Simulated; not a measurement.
# CoTe: the cost of one run

Method: DFT PBE, scalar-relativistic, plane waves, PAW.

The COD entry's cell or inner coordinates are ideal or old and differ from later refinements, so a difference from it is no clean test against experiment.

### Step 1. Starting point

The structure is hexagonal, space group P6_3/mmc (No. 194). Conventional cell: a = 3.913 Å, b = 3.913 Å, c = 5.293 Å, α = 90.00°, β = 90.00°, γ = 120.00°. Co (site symmetry -3m) is surrounded by 6 Te at 2.62 Å and 2 Co at 2.65 Å. Te (site symmetry -6m2) is surrounded by 6 Co at 2.62 Å.

As a file:

```cif
data_structure
_symmetry_space_group_name_H-M 'P 1'
_symmetry_Int_Tables_number 1
_cell_length_a 3.9127
_cell_length_b 3.9127
_cell_length_c 5.2930
_cell_angle_alpha 90.000
_cell_angle_beta 90.000
_cell_angle_gamma 120.000
_cell_volume 70.17
loop_
_atom_site_label
_atom_site_type_symbol
_atom_site_fract_x
_atom_site_fract_y
_atom_site_fract_z
_atom_site_occupancy
Co1 Co 0.00000 0.00000 0.00000 1
Co2 Co 0.00000 0.00000 0.50000 1
Te1 Te 0.33333 0.66667 0.25000 1
Te2 Te 0.66667 0.33333 0.75000 1
```

This cell comes from an earlier session at PBE: 17.544 Å³/atom at 0.01 GPa, on a 10×10×6 mesh.

### Step 2. Antiferromagnetic, in the cell as typed

Input file input.yaml:

```yaml
crystal:
  lattice:
    - [3.9126599182, 0.0, 0.0]
    - [-1.9563299591, 3.3884628855, 0.0]
    - [0.0, 0.0, 5.2930115663]
  atoms:
    - { symbol: Co, position: [0.0, 0.0, 0.0], spin: 3.0 }
    - { symbol: Co, position: [0.0, 0.0, 0.5], spin: -3.0 }
    - { symbol: Te, position: [0.3333333333, 0.6666666667, 0.25] }
    - { symbol: Te, position: [0.6666666667, 0.3333333333, 0.75] }
basis:
  ecutwfc: 420
  ecutrho_ratio: 4
kpoints:
  mp_grid: { grid: [10, 10, 6] }
hamiltonian:
  xc: pbe
scf:
  occupations: { method: gaussian, width: 0.05 }
  lower_state_search: "off"
output:
  forces: true
  stress: true
  eigenvalues: true
  populations: true
magnetization:
  spin_polarized: true
```

On the command line:

```console
> dft run input.yaml --threads 2 --pin off --max-ram 5120MiB --backend cpu --events-out ev --progress --plain --runs-dir out
```

What time and memory should one allow on 2 threads of Arm Neoverse V1, shared host?

About 28 s, with a peak of 0.59 GiB.
